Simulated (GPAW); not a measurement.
HoIr in GPAW: convergence with convergence criteria

The system is HoIr.

```
Ir Ho
1.0
     3.38300    0.00000    0.00000
     0.00000    3.38300    0.00000
     0.00000    0.00000    3.38300
Ir Ho
1 1
Direct
  0.50000 0.50000 0.50000
  0.00000 0.00000 0.00000
```

```yaml
Program: GPAW 26.7.0
Task: convergence study
Functional: PBE
Potentials_or_basis: GPAW PAW data sets (gpaw-data 1.2.1)
Cutoff: 800 eV
Basis: pw
k_mesh: 6 × 6 × 6
Occupations: fermi-dirac, width 0.05 eV
Spin: collinear spin, ferromagnetic start
Starting_moments: "[0.6, 4.0] μB"
```

These are the settings of the first run; the series varies convergence criteria, with any setting tied to it.

Hardware: 1 thread of Arm Neoverse V2, with other jobs on the host.

```tsv
convergence criteria	energy less the tightest run, at zero smearing (meV/atom)	SCF cycles	CPU time (s)	peak memory (GiB)
density=0.001 energy=0.01 eigenstates=0.0001	0.03	14	65	0.24
default	0.00	17	83	0.23
density=1e-05 energy=1e-05	0.00	18	87	0.23
density=1e-05 forces=0.0001	0.00	19	88	0.23
density=1e-06 energy=1e-06 eigenstates=1e-10	0.00	21	100	0.24
```

Against the tightest run, the energy stays within 1 meV/atom from density=0.001 energy=0.01 eigenstates=0.0001 on. The tightest run that finished is the yardstick and may itself not be fully converged.

Caveat, for the tightest run too: one-centre terms of the f shell are cut off; the magnetic or orbital state may not be the lowest. The run has no spin-orbit coupling, so splittings on Ho, Ir are missing.
